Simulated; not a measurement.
Starting structure, (110) slab as cut from the bulk (InGaAs2, P-4m2 (No. 115), (1 1 0) face):

```
CELL_PARAMETERS angstrom
5.99974 0.00000 0.00000
0.00000 5.95254 0.00000
0.00000 0.00000 23.92881
ATOMIC_POSITIONS crystal
In 0.50000 0.50000 0.31343
Ga 0.00000 0.00000 0.31343
As 0.23073 0.25000 0.37562
As 0.76927 0.75000 0.37562
In 0.50000 0.00000 0.43781
Ga 0.00000 0.50000 0.43781
As 0.23073 0.75000 0.50000
As 0.76927 0.25000 0.50000
In 0.50000 0.50000 0.56219
Ga 0.00000 0.00000 0.56219
As 0.23073 0.25000 0.62438
As 0.76927 0.75000 0.62438
In 0.50000 0.00000 0.68657
Ga 0.00000 0.50000 0.68657
```

All numbers below come from DFT PBE, scalar-relativistic, plane waves, PAW. Plane waves to 420 eV, a k mesh through Γ of 6×6×1 on the computed 14-atom cell and Gaussian smearing (0.10 eV); no spin polarisation. A dipole correction removes the field between periodic images along c.

All atoms are free. The cell is fixed. Force threshold 0.02 eV/Å.

Q: Where does it end?

A: The energy falls by 0.375 eV in 8 steps, to:

```xyz
14
Lattice="5.9997 0.0000 0.0000 0.0000 5.9525 0.0000 0.0000 0.0000 23.9288" Properties=species:S:1:pos:R:3 pbc="T T T"
In    2.9999    2.9763    7.7341
Ga    0.0000    0.0000    7.0307
As    1.1886    1.4024    8.9769
As    4.8112    4.5501    8.9769
In    2.9999    0.0000   10.3870
Ga    0.0000    2.9763   10.5456
As    1.4337    4.4644   11.9644
As    4.5660    1.4881   11.9644
In    2.9999    2.9763   13.5418
Ga    0.0000    0.0000   13.3833
As    1.1886    1.5738   14.9519
As    4.8112    4.3787   14.9519
In    2.9999    0.0000   16.1948
Ga    0.0000    2.9763   16.8982
```

Cost: 1 run of about 34 core-minutes, on Intel Xeon Platinum 8259CL (Skylake/Cascade Lake) (shared hosts).